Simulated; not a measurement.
Space group Cmcm (No. 63). a = 6.708 Å, b = 4.783 Å, c = 7.716 Å, α = 90.00°, β = 90.00°, γ = 90.00°
| atom | site | symmetry | x | y | z |
| --- | --- | --- | --- | --- | --- |
| Br | 4a | 2/m.. | 0.0000 | 0.0000 | 0.0000 |
| Cl | 4c | m2m | 0.5000 | 0.2011 | 0.2500 |

Equation of state of this BrCl structure (not necessarily the ground state), with shape and atoms relaxed at each volume where symmetry leaves them free. All numbers below come from DFT r2SCAN, scalar-relativistic, plane waves, PAW.

Plane waves to 500 eV, a k mesh through Γ of 8×8×4 on the computed 4-atom cell and Gaussian smearing (0.02 eV); no spin polarisation.

```json
{"V (Å³/atom)": "29.088", "E − E(largest V) (meV/atom)": "0.84", "P (GPa)": "0.51", "gap on mesh (eV)": "2.01"}
{"V (Å³/atom)": "30.016", "E − E(largest V) (meV/atom)": "-1.18", "P (GPa)": "0.22", "gap on mesh (eV)": "2.03"}
{"V (Å³/atom)": "30.945", "E − E(largest V) (meV/atom)": "-1.76", "P (GPa)": "0.00", "gap on mesh (eV)": "2.04"}
{"V (Å³/atom)": "31.873", "E − E(largest V) (meV/atom)": "-1.25", "P (GPa)": "-0.17", "gap on mesh (eV)": "2.04"}
{"V (Å³/atom)": "32.801", "E − E(largest V) (meV/atom)": "0.00", "P (GPa)": "-0.26", "gap on mesh (eV)": "2.05"}
```

Problem. Fit a third-order Birch–Murnaghan equation to E(V).

Solution. V0 = 30.92 Å³/atom, B0 = 6 GPa, B0' = 9.9. B0' is unusual or poorly fixed by this range.

The cell holds chains, and where no dispersion correction was added their binding is poorly described.

Cost: 5 runs of about 5.7 core-minutes in all, on Arm Neoverse V2 (shared hosts).